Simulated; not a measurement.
**In3GaN4: computed properties**

All numbers below come from DFT r2SCAN, scalar-relativistic, plane waves, PAW.

Settings: cutoff 500 eV, Γ-centred mesh 12×12×4 on the computed 8-atom cell, Gaussian smearing of 0.01 eV; no spin polarisation.

The structure is relaxed at this level of theory with its symmetry kept. Whether it is the stable form of this composition wasn't checked.

It takes space group P3m1 (No. 156, trigonal). Conventional cell: a = 3.455 Å, b = 3.455 Å, c = 11.249 Å, α = 90.00°, β = 90.00°, γ = 120.00°. In (site symmetry 3m) has 4 N at 2.13 to 2.16 Å as nearest neighbours. Around In (site symmetry 3m) lie 4 N at 2.13 to 2.16 Å. Around In (site symmetry 3m) lie 4 N at 2.14 to 2.18 Å. Ga (site symmetry 3m) is surrounded by 4 N at 1.93 to 2.07 Å. Around N (site symmetry 3m) lie 1 Ga at 1.93 Å and 3 In at 2.13 Å. N (site symmetry 3m) has 4 In at 2.14 to 2.16 Å as nearest neighbours. Around N (site symmetry 3m) lie 3 Ga at 2.07 Å and 1 In at 2.18 Å. N (site symmetry 3m) has 4 In at 2.13 to 2.16 Å as nearest neighbours.

```
Volume per atom                                                                                                                             : 98.1 bohr³
Formation energy from the elements' standard states (uncorrected)                                                                           : -0.177 eV/atom
Generalised Kohn–Sham band gap                                                                                                              : 0.28 eV, direct at Γ
Löwdin character of the top 1 eV of the valence band                                                                                        : N 2p 88 %
Löwdin character of the lowest 1 eV of the conduction band                                                                                  : N 2p 33 %, In 5s 25 %, N 2s 23 %, Ga 4s 8 %
Electron masses at the edge by Cartesian direction of the standard setting (m_e; degenerate bands sorted by energy; no spin-orbit coupling) : x: 0.042; y: 0.042; z: 0.052
Hole masses at the edge by Cartesian direction of the standard setting (m_e; degenerate bands sorted by energy; no spin-orbit coupling)     : x: 2.0, 0.042; y: 2.0, 0.042; z: 2.5, 2.5
Bulk modulus                                                                                                                                : 149 GPa
Its pressure derivative                                                                                                                     : 4.5
Bader charges (e)                                                                                                                           : In (1 in the cell) 1.56, In (1 in the cell) 1.58, In (1 in the cell) 1.54, Ga (1 in the cell) 1.60, N (1 in the cell) -1.58, N (1 in the cell) -1.56, N (1 in the cell) -1.57, N (1 in the cell) -1.56
```

Timing: 11 of the runs behind this took 32 s to 3.4 min of wall time each (median 2 min), on 1 to 2 threads of Arm Neoverse V2 (where recorded). Of these: r2SCAN fixed-volume relaxation (4 runs), 2 to 2.6 min each on 2 threads; r2SCAN cell relaxation, 3.4 min on 2 threads; r2SCAN single point, 3.4 min on 2 threads. Launch command of the longest: `dft run input.yaml --threads 2 --pin off --max-ram 5120MiB --backend cpu --events-out ev --progress --plain --runs-dir out`. The times give a sense of scale, and aren't a controlled comparison. Some hosts were shared, and the program was a development build.
